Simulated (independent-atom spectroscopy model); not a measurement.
Electron backscattering and penetration of Sc₃RuC₄

Material: Sc₃RuC₄, density 5.123 g/cm³ (from a cell in the Crystallography Open Database). Simulated by single-scattering Monte Carlo in a thick homogeneous target (6000 tracks per energy, so values carry statistical noise): Dirac partial-wave elastic cross sections of free atoms and continuous slowing down by the Joy-Luo formula, without straggling or secondary electrons. Tracks are followed down to 3 % of the beam energy or 100 eV, whichever is larger.

Beam tilt 0° from the normal.

| beam (keV) | backscatter coefficient | mean exit energy / beam energy | depth holding 99 % of tracks (nm) | median deposition depth (nm) | radius holding 90 % of exits (nm) |
| --- | --- | --- | --- | --- | --- |
| 2 | 0.26 | 0.68 | 45 | 15 | 22 |
| 5 | 0.26 | 0.67 | 180 | 59 | 97 |
| 30 | 0.26 | 0.67 | 3500 | 1100 | 2000 |

Run: 1.0 s of CPU time on 1 thread of Intel(R) Xeon(R) Processor @ 2.60GHz (shared host), peak memory 0.87 GiB.
